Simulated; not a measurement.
A crystal relaxed with r2SCAN has space group P-3m1 (No. 164) and a = 5.382 Å, c = 5.274 Å.

```tsv
atom	site	x	y	z
Rb	2d	0.3333	0.6667	0.2831
Xx	1a	0.0000	0.0000	0.0000
C	2c	0.0000	0.0000	0.6196
```

With r2SCAN the gap is 1.74 eV and direct, at L. HSE06 gives a direct gap of 2.43 eV at L. The PBE gap is direct at L: 1.58 eV. Meshes: r2SCAN 6×6×6, HSE06 6×6×4, PBE 6×6×6. r2SCAN's ε∞ is 3.4 along x and y, 7.4 along z.

Q: Which element is Xx?
A. Pt
B. Pd
C. Ni

A: B. Xx is Pd: Rb₂PdC₂ (P-3m1) from a database of computed structures. Rb is surrounded by 6 C at 3.15–3.58 Å; Pd is surrounded by 2 C at 2.01 Å; C is surrounded by 1 C at 1.26 Å and 1 Pd at 2.01 Å and 6 Rb at 3.15–3.58 Å.

(Simulation; spin polarisation is off.)

The runs are scalar-relativistic, without spin-orbit coupling.

The meshes of the hybrids are coarse, so their gaps aren't converged to the digits shown.

Run times: 8 timed runs behind this (inputs of 5 atoms) needed 1.5 s to 3.4 min of wall time each (median 6.1 s), on 4 threads of Intel Xeon Platinum 8488C (Sapphire Rapids). The hosts were shared, so the times are rough. The program was a development build.
